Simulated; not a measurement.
The system is BN.

```
CELL_PARAMETERS angstrom
0.00000 1.81300 1.81300
1.81300 0.00000 1.81300
1.81300 1.81300 0.00000
ATOMIC_POSITIONS crystal
N 0.25000 0.25000 0.25000
B 0.00000 0.00000 0.00000
```

The cell is a database's computed one.

Program: an electronic-structure code. Alike in all runs: potentials or basis all-electron LAPW, scalar-relativistic; no spin polarisation; cell as given; k mesh 13 × 13 × 13; basis error allowed 0.001 eV/atom.

Problem. Order these runs on this cell by their pressure, lowest first.
A. level RPBE; cutoff (eV) 445; smearing gaussian 0.02 eV
B. level PBE; cutoff (eV) 446; smearing gaussian 0.027 eV
C. level r2SCAN; cutoff (eV) 446; smearing fermi-dirac 0.05 eV
D. level LDA; cutoff (eV) 448; smearing fermi-dirac 0.05 eV

Solution. D (-14.1 GPa), C (-5.1 GPa), B (-0.4 GPa), A (5.4 GPa).

Cost: 4 timed runs behind this (inputs of 2 atoms) took 5.9 to 8.8 s of wall time each, on one thread of Arm Neoverse V2 or Intel Xeon Platinum 8488C (Sapphire Rapids). The hosts were shared, so the times are rough. The program was a development build.
